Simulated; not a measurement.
This session for an equation of state with a fit of Se, space group Fd-3m with the DFT code, driven from Python holds a mistake.

Typed at the interpreter:
```pycon
>>> import warnings
>>> import dft as az
>>> import numpy as np
>>> XC = "PBEsol"
>>> ECUT = 630
>>> MESH = (5, 5, 5)
>>> vectors0 = np.array([
...     [0.0, 3.125567, 3.125567],
...     [3.125567, 0.0, 3.125567],
...     [3.125567, 3.125567, 0.0],
... ])
>>> sites = [
...     ("Se", (0.5, 0.5, 0.5)),
...     ("Se", (0.75, 0.75, 0.75)),
... ]
>>> def make_crystal(cell):
...     crystal = az.Crystal(lattice=az.Lattice.of(cell))
...     for symbol, position in sites:
...         crystal = crystal.atom(symbol, position)
...     return crystal
...
>>> warnings.simplefilter("ignore", az.DeckWarning)
>>> # uniform scaling of the cell
>>> volumes, energies, pressures = [], [], []
>>> for scale in np.linspace(0.92, 1.08, 7):
...     cell = vectors0 * scale ** (1 / 3)
...     calc = (
...         make_crystal(cell).calculation()
...         .functional(XC)
...         .basis(ECUT, density_ratio=4)
...         .occupations(az.OccupationsMethod.FIXED)
...         .mixing("msr1")
...         .eigensolver("davidson", mixed_precision=False)
...         .kpoints(*MESH)
...         .stress()
...     )
...     r = calc.run(threads=1, backend="cpu").report
...     volumes.append(abs(np.linalg.det(cell)) / len(sites))
...     energies.append(r["free_energy_ev"] / len(sites))
...     pressures.append(np.trace(r["stress_gpa"]) / 3)
...     print(f"V = {volumes[-1]:8.4f} A^3/atom  F = {energies[-1]:.5f} eV/atom  P = {pressures[-1]:8.3f} GPa")
...
RunWarning: iter 1: σ=0 fill of 16 bands saw a band overlap (occupied 7.3086 eV > unoccupied 6.1853 eV) — on an unconverged iterate often a transient of an unconverged empty band; one that stands at [...]
RunWarning: a fill by count may have filled part of one level: at k-index 2 the highest filled band, 7.265618 eV, and the lowest empty band, 7.265618 eV, stand 8.882e-16 eV apart, within the solve's [...]
RunWarning: the bands overlap at the fill by count (16 filled at each k-point of a channel): the highest filled level, 7.265618 eV at k-index 2, stands 1.1219 eV over the lowest empty one, 6.143761 [...]
V =  28.0915 A^3/atom  F = -5423.55836 eV/atom  P =    4.463 GPa
V =  28.9057 A^3/atom  F = -5423.57683 eV/atom  P =    2.841 GPa
V =  29.7199 A^3/atom  F = -5423.58759 eV/atom  P =    1.425 GPa
V =  30.5342 A^3/atom  F = -5423.59162 eV/atom  P =    0.187 GPa
V =  31.3484 A^3/atom  F = -5423.58976 eV/atom  P =   -0.894 GPa
V =  32.1627 A^3/atom  F = -5423.58276 eV/atom  P =   -1.840 GPa
V =  32.9769 A^3/atom  F = -5423.57126 eV/atom  P =   -2.665 GPa
>>> # third-order Birch-Murnaghan: a cubic in V^(-2/3)
>>> x = np.array(volumes) ** (-2 / 3)
>>> poly = np.polynomial.Polynomial.fit(x, energies, 3).convert()
>>> roots = poly.deriv().roots()
>>> x0 = min((r.real for r in roots if abs(r.imag) < 1e-9 and poly.deriv(2)(r.real) > 0), key=lambda r: abs(r - x.mean()))
>>> v0 = x0 ** -1.5
>>> b0 = 4 / 9 * poly.deriv(2)(x0) * v0 ** (-7 / 3) * 160.21766
>>> b1 = 4 + 2 / 3 * x0 * poly.deriv(3)(x0) / poly.deriv(2)(x0)
>>> print(f"V0 = {v0:.4f} A^3/atom, B0 = {b0:.1f} GPa, dB/dP = {b1:.2f}")
V0 = 30.6678 A^3/atom, B0 = 42.6 GPa, dB/dP = 4.06
```

The session ran to its end, but the result can't be trusted. Why?

The fault: fixed occupations, though the bands overlap at this level of theory. The change:

```diff
--- before
+++ after
@@
 ECUT = 630
+FILLING = "fermi_dirac"
+SMEARING_WIDTH = 0.1
 MESH = (5, 5, 5)
@@
         .basis(ECUT, density_ratio=4)
-        .occupations(az.OccupationsMethod.FIXED)
+        .occupations(FILLING, width=SMEARING_WIDTH)
         .mixing("msr1")
```

At the Python prompt:
```pycon
[earlier lines as before]
>>> FILLING = "fermi_dirac"
>>> SMEARING_WIDTH = 0.1
>>> MESH = (5, 5, 5)
>>> vectors0 = np.array([
...     [0.0, 3.125567, 3.125567],
...     [3.125567, 0.0, 3.125567],
...     [3.125567, 3.125567, 0.0],
... ])
>>> sites = [
...     ("Se", (0.5, 0.5, 0.5)),
...     ("Se", (0.75, 0.75, 0.75)),
... ]
>>> def make_crystal(cell):
...     crystal = az.Crystal(lattice=az.Lattice.of(cell))
...     for symbol, position in sites:
...         crystal = crystal.atom(symbol, position)
...     return crystal
...
>>> warnings.simplefilter("ignore", az.DeckWarning)
>>> # uniform scaling of the cell
>>> volumes, energies, pressures = [], [], []
>>> for scale in np.linspace(0.92, 1.08, 7):
...     cell = vectors0 * scale ** (1 / 3)
...     calc = (
...         make_crystal(cell).calculation()
...         .functional(XC)
...         .basis(ECUT, density_ratio=4)
...         .occupations(FILLING, width=SMEARING_WIDTH)
...         .mixing("msr1")
...         .eigensolver("davidson", mixed_precision=False)
...         .kpoints(*MESH)
...         .stress()
...     )
...     r = calc.run(threads=1, backend="cpu").report
...     volumes.append(abs(np.linalg.det(cell)) / len(sites))
...     energies.append(r["free_energy_ev"] / len(sites))
...     pressures.append(np.trace(r["stress_gpa"]) / 3)
...     print(f"V = {volumes[-1]:8.4f} A^3/atom  F = {energies[-1]:.5f} eV/atom  P = {pressures[-1]:8.3f} GPa")
...
V =  28.0915 A^3/atom  F = -5423.66084 eV/atom  P =    3.491 GPa
V =  28.9057 A^3/atom  F = -5423.67447 eV/atom  P =    1.910 GPa
V =  29.7199 A^3/atom  F = -5423.68061 eV/atom  P =    0.541 GPa
V =  30.5342 A^3/atom  F = -5423.68027 eV/atom  P =   -0.646 GPa
V =  31.3484 A^3/atom  F = -5423.67431 eV/atom  P =   -1.674 GPa
V =  32.1627 A^3/atom  F = -5423.66349 eV/atom  P =   -2.564 GPa
V =  32.9769 A^3/atom  F = -5423.64845 eV/atom  P =   -3.335 GPa
>>> # third-order Birch-Murnaghan: a cubic in V^(-2/3)
>>> x = np.array(volumes) ** (-2 / 3)
>>> poly = np.polynomial.Polynomial.fit(x, energies, 3).convert()
>>> roots = poly.deriv().roots()
>>> x0 = min((r.real for r in roots if abs(r.imag) < 1e-9 and poly.deriv(2)(r.real) > 0), key=lambda r: abs(r - x.mean()))
>>> v0 = x0 ** -1.5
>>> b0 = 4 / 9 * poly.deriv(2)(x0) * v0 ** (-7 / 3) * 160.21766
>>> b1 = 4 + 2 / 3 * x0 * poly.deriv(3)(x0) / poly.deriv(2)(x0)
>>> print(f"V0 = {v0:.4f} A^3/atom, B0 = {b0:.1f} GPa, dB/dP = {b1:.2f}")
V0 = 30.0763 A^3/atom, B0 = 44.2 GPa, dB/dP = 4.30
```

The settings weren't tested for convergence. The mesh is modest for a metal, so energies can be off by several to tens of meV an atom and pressures by half a GPa or more; differences at equal mesh fare better. Pressure is positive in compression. This isn't the structure that Se takes at ambient conditions. The whole script took 10 s on 1 thread of Arm Neoverse V1, with other jobs on the host, peak memory 0.37 GiB.
